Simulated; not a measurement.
A plane-wave DFT run (scalar-relativistic PAW potentials unless the input names others): input and command.

```yaml
crystal:
  lattice:
    - [1.2566514629, 0.7255280603, 4.1361784301]
    - [-1.2566514629, 0.7255280603, 4.1361784301]
    - [0.0, -1.4510561207, 4.1361784301]
  atoms:
    - { symbol: Cu, position: [0.0, 0.0, 0.0], spin: 2.0 }
    - { symbol: Ni, position: [0.5, 0.5, 0.5] }
basis:
  ecutwfc: 420
kpoints:
  mp_grid: { grid: [21, 21, 21] }
hamiltonian:
  xc: pbe
scf:
  occupations: { method: gaussian, width: 0.1 }
  max_iter: 60
output:
  forces: true
  eigenvalues: true
  stress: true
```

```bash
dft run input.yaml --threads 1 --pin off --max-ram 2560MiB --backend cpu --events-out ev --progress --plain --runs-dir out
```

Q: What will the program do with this input?

A: The program refuses it, because of a moment without spin polarisation (crystal.atoms[0].spin: not typed → 2.0). Without that key it is accepted.

Abridged log:
```
Error: inconsistent input (magnetization.spin_polarized): false but per-atom `spin:`, `per_species`, `initial_magnetization`, `magnetic_field`, or `spin_locking` is set
```